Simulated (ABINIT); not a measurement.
Runs of ABINIT 10.8.3 (patched build) on PrBi. It takes space group Fm-3m (No. 225, cubic). The conventional cell has a = 6.448 Å, b = 6.448 Å, c = 6.448 Å, α = 90.00°, β = 90.00°, γ = 90.00°. Bi (site symmetry m-3m) has 6 Pr at 3.22 Å as nearest neighbours. Around Pr (site symmetry m-3m) lie 6 Bi at 3.22 Å. 

```csv
level,potentials or basis,k mesh,mesh quality,gap on the mesh (eV),pressure (GPa),moment (μB)
PBEsol,JTH PAW PBE v2.0,4 × 4 × 4,coarse,none,-0.8,2.00
PBE,JTH PAW PBE v2.0,4 × 4 × 4,coarse,none,(b),(a)
LDA,JTH PAW LDA v2.0,4 × 4 × 4,coarse,none,-,0.02
PBE,JTH PAW PBE v2.0,3 × 3 × 3,coarse,none,2.1,2.21
LDA,JTH PAW LDA v2.0,3 × 3 × 3,coarse,none,-,2.15
PBE,JTH PAW PBE v2.0,6 × 6 × 6,not flagged,none,2.1,2.03
LDA,JTH PAW LDA v2.0,6 × 6 × 6,not flagged,none,-,2.00
```

Alike in all rows: task single point; spin collinear, ferromagnetic start; cell as given; cutoff (eV) 680; smearing fermi-dirac 0.05 eV.

Q: Fill in the values left out.

A: (a) 0.07; (b) 1.1.

Caveats: some runs use coarse meshes; the magnetic or orbital state may not be the lowest; spin-orbit coupling is left out, which moves the levels of the heavy elements; without U or exact exchange the f levels are misplaced, which can close gaps and shift moments and volumes; the PAW data sets were made with another functional, which shifts forces and pressure a little (some runs).

A k mesh can miss the band edges, and the runs leave out spin-orbit coupling on Bi, Pr.

A gap of «none» marks a metal or a gap under the smearing width.

Wall time of the runs with 2 atoms in the input: PBE single point (3 runs), 69 s to 3.3 min each; LDA single point (3 runs), 58 s to 2.7 min each; PBEsol single point, 1.8 min. They ran on one thread of Arm Neoverse V2. Launch command: `abinit run.abi > log 2>&1`. Each time covers all that its run computed. The hosts were shared, so the times are rough.
